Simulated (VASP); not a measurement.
The system is MgO2.

```
CELL_PARAMETERS angstrom
4.82861 0.00000 0.00000
0.00000 4.82861 0.00000
0.00000 0.00000 4.82861
ATOMIC_POSITIONS crystal
Mg 0.00000 0.00000 0.00000
Mg 0.50000 0.00000 0.50000
Mg 0.50000 0.50000 0.00000
Mg 0.00000 0.50000 0.50000
O 0.58942 0.91058 0.08942
O 0.91058 0.08942 0.58942
O 0.08942 0.58942 0.91058
O 0.41058 0.41058 0.41058
O 0.58942 0.58942 0.58942
O 0.91058 0.41058 0.08942
O 0.08942 0.91058 0.41058
O 0.41058 0.08942 0.91058
```

The cell is a database's computed one.

- Program: VASP 6.6.1
- Task: relaxation of cell and atoms
- Functional: PBE
- Potentials or basis: VASP PAW PBE potentials, release 54 (Mg, O)
- Cutoff: 580 eV
- k mesh: 6 × 6 × 6
- Occupations: fermi-dirac, width 0.05 eV
- Spin: no spin polarisation

At the start: pressure 5.1 GPa; volume 9.38 Å³/atom.

Q: How do energy, volume and symmetry change on relaxing?

A: Over 5 steps the energy falls by 5.3 meV/atom and the volume is 9.73 Å³/atom (+3.7 %); space group Pa-3 (No. 205, to 0.05 Å).

The path:
| step | energy change (eV) | largest force (eV/Å) | pressure (GPa) | volume (Å³) |
| --- | --- | --- | --- | --- |
| 1 | 0.0000 | 0.0773 | 5.11 | 112.58 |
| 2 | -0.0489 | 0.3534 | -1.43 | 117.53 |
| 3 | -0.0565 | 0.2437 | 0.24 | 116.16 |
| 4 | -0.0599 | 0.1752 | -0.14 | 117.09 |
| 5 | -0.0630 | 0.0001 | 0.03 | 116.71 |

Final structure:
```
CELL_PARAMETERS angstrom
4.88696 0.00000 0.00000
0.00000 4.88696 0.00000
0.00000 0.00000 4.88696
ATOMIC_POSITIONS crystal
Mg 0.00000 0.00000 0.00000
Mg 0.50000 0.00000 0.50000
Mg 0.50000 0.50000 0.00000
Mg 0.00000 0.50000 0.50000
O 0.58900 0.91100 0.08900
O 0.91100 0.08900 0.58900
O 0.08900 0.58900 0.91100
O 0.41100 0.41100 0.41100
O 0.58900 0.58900 0.58900
O 0.91100 0.41100 0.08900
O 0.08900 0.91100 0.41100
O 0.41100 0.08900 0.91100
```

The PBE cell relaxation behind this (12 atoms in its input) needed 5.3 min of wall time on one MPI rank of Intel Xeon Platinum 8488C (Sapphire Rapids). Launch command: `mpirun -np 1 vasp_std > vasp.out`. The host was shared, so the time is rough.
